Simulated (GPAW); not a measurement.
Wanted: an ASE script for a GPAW 26.7.0 run.

| Property | Result |
| --- | --- |
| Task | single point |
| Functional | PBE |
| Potentials or basis | GPAW PAW data sets (gpaw-data 1.2.1) |
| Cutoff | 600 eV |
| Basis | pw |
| k mesh | 9 × 9 × 9 |
| Occupations | gaussian, width 0.03 eV |
| Spin | no spin polarisation |
| Maxiter | 150 |

The structure of ScS lies in ScS.xyz:

```xyz
2
Lattice="0.0000000000 2.5830000000 2.5830000000 2.5830000000 0.0000000000 2.5830000000 2.5830000000 2.5830000000 0.0000000000" Properties=species:S:1:pos:R:3 pbc="T T T"
Sc     2.5830000000      2.5830000000      2.5830000000
S      0.0000000000      0.0000000000      0.0000000000
```

One way to write it, as run:

run.py

```python
from ase.dft.bandgap import bandgap
from ase.io import read, write
from ase.units import Bohr, GPa
from gpaw import GPAW, PW
from gpaw.elf import elf_from_dft_calculation

atoms = read('ScS.xyz')

calc = GPAW(mode=PW(600),
            xc='PBE',
            kpts={'size': (9, 9, 9), 'gamma': True},
            occupations={'name': 'methfessel-paxton', 'order': 0, 'width': 0.03},
            nbands=19,
            convergence={'density': 1e-05, 'energy': 1e-05},
            maxiter=150,
            txt='gpaw.txt')
atoms.calc = calc
energy = atoms.get_potential_energy()
forces = atoms.get_forces()
stress = atoms.get_stress()
calc.write('gs.gpw')
write('result.traj', atoms)
print(f'Energy: {energy:.6f} eV')
print('Forces (eV/A):')
print(forces.round(4))
print('Stress (GPa):', (stress / GPa).round(3))
print('Fermi level:', round(calc.get_fermi_level(), 4), 'eV')
print(f'Gap: {bandgap(calc)[0]:.4f} eV, direct: {bandgap(calc, direct=True)[0]:.4f} eV')

# fields on the real-space grid
write('density.cube', atoms, data=calc.get_pseudo_density() * Bohr**3)
write('potential.cube', atoms, data=calc.get_electrostatic_potential())
write('elf.cube', atoms, data=elf_from_dft_calculation(calc).data)
```

Potentials or basis: GPAW PAW data sets (gpaw-data 1.2.1), pw.

Command:

```bash
$ OMP_NUM_THREADS=1 python run.py
```

It gave:

| Item | Value |
| --- | --- |
| Pressure | 2.8 GPa |
| Band gap on the k mesh | none (metal or under the smearing width) |

Run time: 17 s on 1 thread of Arm Neoverse V1 (shared host), peak memory 0.15 GiB.
